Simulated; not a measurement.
## Charge transition levels of the C interstitial in SiO2, term by term

Computed with an electronic-structure code, DFT PBE, scalar-relativistic, plane waves, PAW. (420 eV cutoff, 2×2×2 k-mesh, shifted by half a step, Gaussian smearing of 0.01 eV, collinear spin in charge +1, +3 alone)

Host crystal, relaxed:

```xyz
9
Lattice="5.0184 0.0000 0.0000 -2.5092 4.3461 0.0000 0.0000 0.0000 5.5095" Properties=species:S:1:pos:R:3 pbc="T T T"
Si   -1.1954    2.0706    1.8365
Si    1.3138    2.2755    0.0000
Si    2.3909    0.0000    3.6730
O    -1.0720    3.2333    2.9695
O     0.8269    3.6578    4.8060
O     0.2451    1.8010    1.1330
O     1.4372    1.1128    4.3765
O     2.7543    2.5450    0.7035
O     3.3362    0.6883    2.5400
```

The C interstitial was set at (0.000, 0.333, 0.833) of the host cell, in a supercell of 27 sites (360 Å³), relaxed at fixed cell in each charge q, from a start with the atoms near it displaced at random. In charges +3, +2, +1, 0 some atom moved by up to 1.5 Å, so the relaxed defect can differ in kind from the start: near the site, 2 O at 2.31 Å, 2 O at 2.35 Å, 2 O at 2.42 Å, 2 Si at 2.48 Å became 1 O at 1.18 Å, 1 O at 2.40 Å, 1 O at 2.56 Å, 1 O at 2.63 Å, 1 Si at 2.72 Å, 1 Si at 2.75 Å, 1 O at 2.84 Å, 1 Si at 2.94 Å (charge +3); 1 O at 1.18 Å (charge +2); 1 O at 1.33 Å (charge +1); 1 O at 1.46 Å (charge 0). The host's Kohn–Sham gap is 5.68 eV and its static dielectric constant 4.6 (mean). For each charge: the supercell's free energy over the neutral one with q electrons exchanged at the valence band top, F(q) − F(0) + qE_v; the image-charge term; and the term that aligns the potential far from the defect with the host's.

```json
{"q": "+3", "F(q) − F(0) + qE_v (eV)": "-7.940", "image charge (eV)": "5.631", "alignment (eV)": "-1.633"}
{"q": "+2", "F(q) − F(0) + qE_v (eV)": "-7.570", "image charge (eV)": "2.503", "alignment (eV)": "-0.049"}
{"q": "+1", "F(q) − F(0) + qE_v (eV)": "-3.566", "image charge (eV)": "0.626", "alignment (eV)": "0.164"}
{"q": "0", "F(q) − F(0) + qE_v (eV)": "0.000", "image charge (eV)": "0.000", "alignment (eV)": "0.000"}
```

Question: Add the terms and find the levels between neighbouring charges, ε(q/q′) = [A(q′) − A(q)]/(q − q′), with and without the two corrections.

Answer: A(q): -3.941 eV for +3, -5.116 eV for +2, -2.776 eV for +1, 0.000 eV for 0.
| level | corrected (eV over E_v) | uncorrected (eV) |
| --- | --- | --- |
| (+3/+2) | -1.18 | 0.37 |
| (+2/+1) | 2.34 | 4.00 |
| (+1/0) | 2.78 | 3.57 |

As a check, a point charge in a simple cubic cell of this volume has q²αe²/(2εL) = 0.619 q² eV (e² = 14.40 eV Å, α = 2.837, L = 7.12 Å); the shape of the real cell and the anisotropy of ε can change it somewhat. The term grows as q², so it pushes donor levels down and acceptor levels up. The program doubts the alignment for q = +3, +2, +1, so levels beside it are uncertain by about that term.

Question: Which of these charges is lowest with the Fermi level at the valence band top, at mid-gap and at the conduction band bottom?

Answer: The line A(q) + qE_F that lies lowest gives the charge: +2 at E_F = 0.00 eV, 0 at E_F = 2.84 eV, 0 at E_F = 5.68 eV. (+3/+2) falls outside this Kohn–Sham gap, so the change of charge isn't reached within it; the real gap is usually wider and may hold a localised level, while a level that comes from a carrier in the host's bands only marks the band edge and moves with it. In charge +3 the extra carrier may sit in the host's bands, sampled away from their edge; a term of -1.18 eV would put the level beside it at that edge (it also undoes corrections that don't apply to a spread carrier) and isn't included above. Charges beyond those computed could lie lower near the band edges.

Question: The neutral defect forms at 8.03 eV with atoms taken from and returned to the elements. What are the formation energies at those three Fermi levels, and what share of sites would hold the defect at 1200 K with E_F at mid-gap, if the host still stood at that temperature?

Answer: E_f = E_f(0) + A(q) + qE_F = 2.91, 8.03, 8.03 eV. In the dilute limit the share is exp(−E_f/k_BT) = exp(−8.029/0.1034) = 1.9×10⁻³⁴, leaving out degeneracy and vibrational entropy. This is the C-rich limit; a poorer supply of C, or a competing compound of it, raises E_f. The small cell and the narrow Kohn–Sham gap leave errors of tenths of an eV or more, which change the share by orders of magnitude.

Timing: 8 of the runs behind this (inputs of 2 to 28 atoms) took 1.4 s to 3.3 min of wall time each (median 84 s), on 1 to 4 threads of Arm Neoverse V1 (where recorded). For example: PBE single point (27 atoms), 2.4 s on 4 threads; PBE relaxation (4 runs, 28 atoms), 2.2 to 3.3 min each on 4 threads. Launch command of the longest: `dft run input.yaml --threads 4 --pin off --max-ram 10240MiB --backend cpu --events-out ev --progress --plain --runs-dir out`. Each time covers all that its run computed. Some machines were shared, so the times are rough. The program was a development build.
